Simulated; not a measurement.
## Compressing FePt3: a fit and a missing row

FePt3, Pm-3m, a = 3.912 Å. The structure is a COD entry; whether it is the stable form wasn't checked. The program: PBE, PAW, 420 eV, Γ-centred 12×12×12 mesh on 4 atoms, Gaussian smearing 0.10 eV; collinear spin, largest moment 3.3 μB. Symmetry fixes shape and atoms, so the cell is only scaled; pressure is positive in compression.

| V (Å³/atom) | P (GPa) |
| --- | --- |
| 13.172 | ? |
| 13.621 | 26.90 |
| 14.070 | 16.33 |
| 14.519 | 7.43 |
| 14.968 | -0.01 |
| 15.417 | -6.19 |
| 15.866 | -11.32 |
| 16.465 | -16.79 |

Question: Take V0 = 14.968 Å³/atom, count pressures from its P0 = -0.01 GPa, fit the third-order Birch–Murnaghan form to the other rows, and predict the missing pressure.

Answer: With the Eulerian strain f = ½[(V0/V)^(2/3) − 1] and y = (P − P0)/[3f(1 + 2f)^(5/2)], the form is the line y = B0 + 1.5 B0 (B0′ − 4) f. Rows (f, y): 0.03244, 236.3; 0.02105, 233.4; 0.01026, 229.7; -0.00976, 221.7; -0.01905, 218.1; -0.03079, 212.9. Means f = 0.0006917, y = 225.35; Σ(Δf)² = 0.003004, ΣΔfΔy = 1.126; the slope is their ratio. y = 225.1 + 375.0 f GPa, so B0 = 225.1 GPa and B0′ = 4 + 2 × (375.0)/(3 × 225.1) = 5.11. At V = 13.172, f = 0.04448, y = 241.78 and P = 39.91 GPa. The run gave 39.45 GPa, so the fit is 0.46 GPa too high, 0.82 % of the span of the series, against an rms of 0.05 GPa on the fitted rows. The row lies outside the fitted range. The points of y bend away from a line: a fourth-order term fitted to them gives P = 39.56 GPa at this row's volume (the line 39.91, the run 39.45).

Only parallel moments were tried here. Spin–orbit coupling is left out, which can shift energies with elements as heavy as these.

Wall time of the runs with 4 atoms in the input, where recorded: PBE single point (7 runs), 20 to 23 s each on one thread of Intel Xeon Platinum 8488C (Sapphire Rapids); PBE cell relaxation, 2.1 min on 2 threads of Intel Xeon Platinum 8259CL (Skylake/Cascade Lake). Launch command of the longest: `dft run input.yaml --threads 2 --pin off --max-ram 5120MiB --backend cpu --events-out ev --progress --plain --runs-dir out`. This isn't a like-for-like benchmark. The hosts were shared, so the times are rough. The program was a development build.
